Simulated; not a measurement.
## Calculated electrostatic potentials at the O nuclei for Sr3ScB3O9

Cell: a computed structure from the Materials Project (it need not be an observed phase), taken as it stands.

Space group R-3:H (No. 148); a = 12.1252, c = 9.2077 Å, γ = 120.00°.

| site | Wyckoff | site symmetry | x | y | z |
| --- | --- | --- | --- | --- | --- |
| Sr | 18f | 1 | 0.1956 | 0.9025 | 0.6422 |
| Sc7 | 3a | -3. | 0.0000 | 0.0000 | 0.0000 |
| Sc8 | 3b | -3. | 0.0000 | 0.0000 | 0.5000 |
| B | 18f | 1 | 0.9428 | 0.8066 | 0.7664 |
| O15 | 18f | 1 | 0.2998 | 0.7881 | 0.5268 |
| O17 | 18f | 1 | 0.0747 | 0.6726 | 0.4810 |
| O23 | 18f | 1 | 0.8882 | 0.0533 | 0.6198 |

One atom of each set is listed; the run and its k-mesh use a cell of 32 atoms with edges of 7.64, 7.64, 7.64 Å.

Method: Kohn–Sham DFT, r2SCAN, plane waves and PAW, scalar-relativistic, 500 eV cutoff, Γ-centred 4×4×4 k-points, Fermi–Dirac smearing 0.02 eV.

The potential at a nucleus is that of all electrons and the other nuclei. A higher potential binds the core electrons more strongly, so differences between sites of one element are the initial-state part of core-level shifts.

(1) Rank the O sites by the potential at the nucleus, lowest first, and give each against the lowest.
A. O15: 1 B at 1.39 Å, 1 Sc at 2.14 Å, angle 114°; also 2 Sr at 2.53–2.75 Å
B. O17: 1 B at 1.36 Å; also 4 Sr at 2.51–2.83 Å
C. O23: 1 B at 1.39 Å, 1 Sc at 2.09 Å, angle 135°; also 3 Sr at 2.71–2.77 Å

Answers

(1) B (0.00 V), A (0.25 V), C (0.41 V).

Time and hardware: the run behind this (32 atoms in its input) needed 3.4 min of wall time on one thread of Arm Neoverse V1. Command: `dft run input.yaml --threads 1 --pin off --max-ram 2560MiB --backend cpu --events-out ev --progress --plain --runs-dir out`. The host was shared, so the time is rough. The program was a development build.
